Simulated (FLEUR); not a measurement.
# Ti (P6/mmm) in FLEUR: further runs

The runs below take Ti through equation of state, with LDA.

Everything below comes from runs of FLEUR MaX-R8.1 (later development tree). Logs are shortened: lines on timing, memory, paths and dates and some standing lists are left out, and cuts for length are marked.

## 1. The structure

The structure is hexagonal, space group P6/mmm (No. 191). Conventional cell: a = 4.567 Å, b = 4.567 Å, c = 2.826 Å, α = 90.00°, β = 90.00°, γ = 120.00°. Ti (site symmetry -6m2) is surrounded by 11 Ti at 2.64 to 2.99 Å. Around Ti (site symmetry 6/mmm) lie 14 Ti at 2.83 to 2.99 Å.

This isn't the form of Ti at room conditions, which is hcp.

## 2. Equation of state, LDA, 16.00 Å³/atom (volume scaled by 0.94)

File inp.xml:

```xml
<?xml version="1.0" encoding="UTF-8" standalone="no"?>
<fleurInput fleurInputVersion="0.39">
   <comment>
      Ti                                                                                                  
   </comment>
   <calculationSetup>
      <cutoffs Kmax="4.38" Gmax="13.6" GmaxXC="13.6" numbands="0"/>
      <scfLoop itmax="60" minDistance="0.00001" maxIterBroyd="15" imix="Anderson" alpha="0.05" precondParam="0.0" spinf="2.0" sdNocoIR="T"/>
      <coreElectrons ctail="T" frcor="F" kcrel="0" coretail_lmax="0"/>
      <xcFunctional name="vwn" relativisticCorrections="F"/>
      <magnetism jspins="1"/>
      <soc l_soc="F" theta="0.0" phi="0.0" spav="F"/>
      <expertModes spex="0" secvar="F"/>
      <geometryOptimization l_f="F" forcealpha="1.0" forcemix="BFGS" epsdisp="0.00001" epsforce="0.00001"/>
      <ldaU l_linMix="F" mixParam="0.05" spinf="1.0"/>
   </calculationSetup>
   <cell>
      <bzIntegration valenceElectrons="36.0" mode="hist" fermiSmearingEnergy="0.00183747">
         <kPointListSelection listName="default-1"/>
         <!-- k-points included here -->
         <xi:include xmlns:xi="http://www.w3.org/2001/XInclude" href="kpts.xml"> </xi:include>
      </bzIntegration>
      <!-- symmetry operations included here -->
      <xi:include xmlns:xi="http://www.w3.org/2001/XInclude" href="sym.xml"> </xi:include>
      <bulkLattice scale="0.9795861087">
         <bravaisMatrix>
            <row-1>    8.6310875382253194     0.0000000000000000     0.0000000000000000</row-1>
            <row-2>   -4.3155437691126597     7.4747410703805031     0.0000000000000000</row-2>
            <row-3>    0.0000000000000000     0.0000000000000000     5.3408276315200558</row-3>
         </bravaisMatrix>
      </bulkLattice>
   </cell>
   <atomSpecies>
      <species name="Titanium (Ti)" element="Ti" atomicNumber="22">
         <mtSphere radius="2.24" gridPoints="763" logIncrement="0.016"/>
         <atomicCutoffs lmax="9" lnonsphr="9"/>
         <electronConfig flipSpins="F">
            <coreConfig>(1s1/2) (2s1/2) (2p1/2) (2p3/2)</coreConfig>
            <valenceConfig>(3s1/2) (3p1/2) (3p3/2) (4s1/2) (3d3/2) (3d5/2)</valenceConfig>
            <stateOccupation state="(3d3/2)" spinUp="0.400000" spinDown="0.400000"/>
            <stateOccupation state="(3d5/2)" spinUp="0.600000" spinDown="0.600000"/>
         </electronConfig>
         <energyParameters s="4" p="4" d="3" f="4"/>
         <lo type="SCLO" l="0" n="3" eDeriv="0"/>
         <lo type="SCLO" l="1" n="3" eDeriv="0"/>
         <lo type="SCLO" l="1" n="3" eDeriv="1"/>
         <lo type="SCLO" l="2" n="3" eDeriv="2"/>
         <lo type="SCLO" l="3" n="4" eDeriv="2"/>
      </species>
   </atomSpecies>
   <atomGroups>
      <atomGroup species="Titanium (Ti)">
         <relPos label="                   1">-1.000/3.000 1.000/3.000 1.000/2.000</relPos>
         <relPos label="                   2">1.000/3.000 -1.000/3.000 1.000/2.000</relPos>
         <force calculate="T" relaxXYZ="TTT"/>
      </atomGroup>
      <atomGroup species="Titanium (Ti)">
         <relPos label="                   3">.0000000000 .0000000000 .0000000000</relPos>
         <force calculate="T" relaxXYZ="TTT"/>
      </atomGroup>
   </atomGroups>
   <output dos="F" band="F" slice="F">
      <checks vchk="F" cdinf="F"/>
      <bandDOS minEnergy="-.5*Htr" maxEnergy="0.5*Htr" sigma="0.015" storeEVData="T"/>
      <vacuumDOS vacdos="F" integ="F" star="F" nstars="0" locx1="0.0" locy1="0.0" locx2="0.0" locy2="0.0" nstm="0" tworkf="0.0"/>
      <unfoldingBand unfoldBand="F" supercellX="1" supercellY="1" supercellZ="1"/>
      <plotting iplot="0" polar="F">
         <plot TwoD="T" vec1="  1.0  0.0  0.0" vec2="  0.0  1.0  0.0" vec3="  0.0  0.0  1.0" zero="  0.0  0.0  0.0" file="plot"/>
      </plotting>
      <chargeDensitySlicing numkpt="0" minEigenval="0.0" maxEigenval="0.0" nnne="0" pallst="F"/>
      <specialOutput eonly="F"/>
      <moessbauerParams electricFieldGradient="T" isomerShift="T" coreHyperfine="T" valenceHyperfine="T"/>
      <magneticCircularDichroism mcd="F" energyLo="-10.0" energyUp="0.0"/>
   </output>
  <!-- We include the file relax.xml here to enable relaxations (see documentation) -->
  <xi:include xmlns:xi="http://www.w3.org/2001/XInclude" href="relax.xml"> <xi:fallback/> </xi:include>
</fleurInput>
```

Potentials or basis: all-electron, FLAPW.

Command:

```console
> inpgen -f crystal.txt -profile fastHighL
> # inp.xml edited to the form shown
> fleur_MPI
```

Log:

```text
Welcome to FLEUR        (www.flapw.de)
      MaX-Release 8.1          (www.max-centre.eu)

 ========== k-point set info ==========
 Selected k-point list: default-1
 k-point list type: mesh
 7 x 7 x 9
 Number of k points: 40

 ------------Calculation Setup---------------------------
 Number of MPI-tasks      :            1
 Number of PE/node        :            1
 Number of OMP-threads    :            1
 Most efficient MPI parallelization for:
           1           2           4           5           8          10          20          40
 Additional eigenvalue parallelization possible
 Number of basis functions:          581
 Approximate size of matrices (H+S) per k-point:         0.005 GB
 --------------------------------------------------------
 Iteration:     1   Distance:       8.41336477 me/bohr^3
 Iteration:     2   Distance:       7.12926503 me/bohr^3
 Iteration:     3   Distance:       4.84900663 me/bohr^3
 Iteration:     4   Distance:       2.82816245 me/bohr^3
 Iteration:     5   Distance:       2.20579532 me/bohr^3
 Iteration:     6   Distance:       0.71196786 me/bohr^3
 Iteration:     7   Distance:       1.20821288 me/bohr^3
 Iteration:     8   Distance:       0.33036800 me/bohr^3
 Iteration:     9   Distance:       0.10692444 me/bohr^3
 Iteration:    10   Distance:       0.01359558 me/bohr^3
 Iteration:    11   Distance:       0.01390408 me/bohr^3
 Iteration:    12   Distance:       0.00509814 me/bohr^3
 Iteration:    13   Distance:       0.00181648 me/bohr^3
 Iteration:    14   Distance:       0.00034814 me/bohr^3
 Iteration:    15   Distance:       0.00036639 me/bohr^3
 Iteration:    16   Distance:       0.00022998 me/bohr^3
 Iteration:    17   Distance:       0.00017100 me/bohr^3
 Iteration:    18   Distance:       0.00005800 me/bohr^3
 Iteration:    19   Distance:       0.00001185 me/bohr^3
 Iteration:    20   Distance:       0.00000151 me/bohr^3

 ********************************************************************
 Run finished successfully
 Stop message:
   all done
 ********************************************************************
```

Run time: 87 s. Hardware: 1 thread of Arm Neoverse V1, shared host; peak memory 0.07 GiB.

What came out:

| Item | Value |
| --- | --- |
| Free energy | -69553.7083 eV |
| Band gap on the k mesh | none (metal or under the smearing width) |
| Valence electrons inside the program's atomic spheres | Ti 10.17, 10.05 (radii Ti 2.24 bohr) |

## 3. Equation of state, LDA, 16.34 Å³/atom (volume scaled by 0.96)

inp.xml, as its differences from that of step 2:

```diff
@@ -24,3 +24,3 @@
       <xi:include xmlns:xi="http://www.w3.org/2001/XInclude" href="sym.xml"> </xi:include>
-      <bulkLattice scale="0.9795861087">
+      <bulkLattice scale="0.9864848297">
          <bravaisMatrix>
```

Potentials or basis: all-electron, FLAPW.

Command:

```console
> inpgen -f crystal.txt -profile fastHighL
> # inp.xml edited to the form shown
> fleur_MPI
```

Wall time 90 s (1 thread of Arm Neoverse V1, shared host); peak memory 0.07 GiB.

The run converged. Its results:

```
Free energy                                           : -69553.6918 eV
Band gap on the k mesh                                : none (metal or under the smearing width)
Valence electrons inside the program's atomic spheres : Ti 10.14, 10.03 (radii Ti 2.24 bohr)
```

## 4. Equation of state, LDA, 17.02 Å³/atom

inp.xml, as its differences from that of step 3:

```diff
@@ -24,3 +24,3 @@
       <xi:include xmlns:xi="http://www.w3.org/2001/XInclude" href="sym.xml"> </xi:include>
-      <bulkLattice scale="0.9864848297">
+      <bulkLattice scale="1.0000000000">
          <bravaisMatrix>
```

Command:

```console
> inpgen -f crystal.txt -profile fastHighL
> # inp.xml edited to the form shown
> fleur_MPI
```

Wall time 95 s (1 thread of Arm Neoverse V1, shared host); peak memory 0.07 GiB.

The run converged. Its results:

```
Free energy                                           : -69553.6147 eV
Band gap on the k mesh                                : none (metal or under the smearing width)
Valence electrons inside the program's atomic spheres : Ti 10.10, 9.99 (radii Ti 2.24 bohr)
```

## 5. Equation of state, LDA, 17.70 Å³/atom (volume scaled by 1.04)

inp.xml, as its differences from that of step 4:

```diff
@@ -24,3 +24,3 @@
       <xi:include xmlns:xi="http://www.w3.org/2001/XInclude" href="sym.xml"> </xi:include>
-      <bulkLattice scale="1.0000000000">
+      <bulkLattice scale="1.0131594038">
          <bravaisMatrix>
```

Command:

```console
> inpgen -f crystal.txt -profile fastHighL
> # inp.xml edited to the form shown
> fleur_MPI
```

Wall time 1.7 min (1 thread of Arm Neoverse V1, shared host); peak memory 0.07 GiB.

Results (log left out):

* Free energy: -69553.4874 eV
* Band gap on the k mesh: none (metal or under the smearing width)
* Valence electrons inside the program's atomic spheres: Ti 10.06, 9.95 (radii Ti 2.24 bohr)

## 6. Equation of state, LDA, 18.04 Å³/atom (volume scaled by 1.06)

inp.xml, as its differences from that of step 5:

```diff
@@ -24,3 +24,3 @@
       <xi:include xmlns:xi="http://www.w3.org/2001/XInclude" href="sym.xml"> </xi:include>
-      <bulkLattice scale="1.0131594038">
+      <bulkLattice scale="1.0196128224">
          <bravaisMatrix>
```

Potentials or basis: all-electron, FLAPW.

Command:

```console
> inpgen -f crystal.txt -profile fastHighL
> # inp.xml edited to the form shown
> fleur_MPI
```

It took 1.8 min on 1 thread of Arm Neoverse V1, shared host; peak memory 0.07 GiB.

It converged, with:

```
Free energy                                           : -69553.4078 eV
Band gap on the k mesh                                : none (metal or under the smearing width)
Valence electrons inside the program's atomic spheres : Ti 10.05, 9.94 (radii Ti 2.24 bohr)
```

## 7. Equation of state, LDA

Potentials or basis: all-electron, FLAPW.

No new run: the results of the series are fitted here.

Results:

| Quantity | Value |
| --- | --- |
| Equilibrium volume | 15.83 Å³/atom (rough: see the caveat) |
| Bulk modulus at fixed shape and positions | 129 GPa (rough) |

Energy against volume, from the lowest point:
```csv
volume (Å³/atom),energy (meV/atom)
15.999,0.00
16.339,5.48
17.020,31.19
17.701,73.63
18.041,100.16
```

Caveat: the minimum lies near or beyond the end of the volumes run; the cell was scaled at fixed shape and fractional positions, which overstates the stiffness of a crystal with free parameters, most of all of layers and chains.
